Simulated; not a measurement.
This run on TmSb needs a look.

File input.yaml:

```yaml
crystal:
  lattice:
    - [0.0, 3.0527, 3.0527]
    - [3.0527, 0.0, 3.0527]
    - [3.0527, 3.0527, 0.0]
  atoms:
    - { symbol: Tm, position: [0.5, 0.5, 0.5], spin: 2.0 }
    - { symbol: Sb, position: [0.0, 0.0, 0.0] }
hamiltonian:
  xc: lda
  pseudopotentials: { kind: paw }
  hubbard: { sites: [{ species: Sb, l: g, u_eff: 30.0 }] }
magnetization:
  spin_polarized: true
kpoints:
  mp_grid: { grid: [4, 4, 4] }
  band_path:
    path:
      - [[0.0, 0.0, 0.0], [0.5, 0.0, 0.5], [0.5, 0.25, 0.75], [0.375, 0.375, 0.75], [0.0, 0.0, 0.0], [0.5, 0.5, 0.5], [0.625, 0.25, 0.625], [0.5, 0.25, 0.75], [0.5, 0.5, 0.5], [0.375, 0.375, 0.75]]
      - [[0.625, 0.25, 0.625], [0.5, 0.0, 0.5]]
    npoints: 14
scf:
  occupations: { method: fermi_dirac, width: 0.05 }
  n_extra_bands: 6
  max_iter: 100
output:
  forces: true
  stress: true
  eigenvalues: true
  fatbands: false
```

Potentials or basis: built-in PAW.

The run is started by

```bash
$ dft run input.yaml --threads 2 --pin off --max-ram 5632MiB --backend cpu --events-out ev --progress --plain --runs-dir out
```

Output:

```text
Error: YAML parse error: error: line 12 column 12: hamiltonian.hubbard: unknown variant `g`, expected one of `s`, `p`, `d`, `f`
  --> <input>:12:12
   |
10 |   xc: lda
11 |   pseudopotentials: { kind: paw }
12 |   hubbard: { sites: [{ species: Sb, l: g, u_eff: 30.0 }] }
   |            ^ hamiltonian.hubbard: unknown variant `g`, expected one of `s`, `p`, `d`, `f`
13 | magnetization:
14 |   spin_polarized: true
   |
```

Problem. Diagnose the run.

Solution. The input was rejected before any iteration. The input holds a flaw that was put in on purpose: a U on a shell that isn't there (hamiltonian.hubbard = {"sites": [{"species": "Sb", "l": "g", "u_eff": 30.0}]}).

Run time: the LDA band structure behind this (2 atoms in its input) lasted 0.02 s of wall time on 2 threads of Arm Neoverse V2. The host was shared with other jobs. The program was a development build.
